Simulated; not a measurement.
A 6-atom cell of AlOCl started from a crystallographic database, relaxed with r2SCAN+rVV10, was run in a plane-wave code under altered settings. All numbers are computed, without spin polarisation but where a row says otherwise.

```
Al Cl O
1.0
     3.14256    0.00000    0.00000
     0.00000    3.61078    0.00000
     0.00000    0.00000    7.78405
Al Cl O
2 2 2
Direct
  0.00000 0.50000 0.10561
  0.50000 0.00000 0.89439
  0.50000 0.50000 0.32043
  0.00000 0.00000 0.67957
  0.50000 0.50000 0.95041
  0.00000 0.00000 0.04959
```

The base run's other keys:
```yaml
kpoints:
  mp_grid: { grid: [4, 4, 2] }
hamiltonian:
  xc: hse06
scf:
  occupations: { method: fixed }
  n_extra_bands: 5
```

It takes 13 iterations with 1717 plane waves at 420 eV and 18 k points, and leaves a mean stress of +0.68 GPa. The gap over this mesh is 7.449 eV. It ran on 4 threads of Arm Neoverse N1, with other jobs on the host.

Outcomes, with energy and stress as changes against the base:
```tsv
setting	outcome	ΔF (meV/atom)	Δ mean stress (GPa)	gap on the mesh (eV)	iterations	wall time
PBE hybrid, exx coeff 0.4, omega 0.3 1/Å	converged	–	-1.9	7.985	14	23 s
PBE hybrid, exx coeff 0.15, unscreened	converged	–	+1.5	7.270	12	22 s
basis.ecutwfc: 250	converged, warned	+602	+2.1	7.347	14	11 s
```
A dash marks a value that wasn't obtained or can't be compared. Stress is positive in compression. The base took 22 s. The base's mesh is coarse for a hybrid, so its own values aren't converged.

- PBE hybrid, exx coeff 0.4, omega 0.3 1/Å. That is 40 % exact exchange, screened with ω = 0.3 1/Å, against HSE06's 25 % screened at 0.208 1/Å. The mean stress moves by -1.9 GPa and the gap on the mesh by +0.536 eV (to 7.985). Totals of different functionals aren't comparable.
- PBE hybrid, exx coeff 0.15, unscreened. That is 15 % exact exchange, at all ranges, against HSE06's 25 % screened at 0.208 1/Å. The mean stress moves by +1.5 GPa and the gap on the mesh by -0.179 eV (to 7.270). Totals of different functionals aren't comparable.
- basis.ecutwfc: 250. 785 plane waves in place of 1717. The free energy moves by +602 meV an atom, the mean stress by +2.1 GPa and the gap on the mesh by -0.101 eV (to 7.347). The basis is too small: these are errors of the cutoff. Warned: cutoff below recommended.

The stress of a hybrid is loosely converged in these runs.

The meshes of the hybrids are coarse, so their gaps aren't converged to the digits shown.
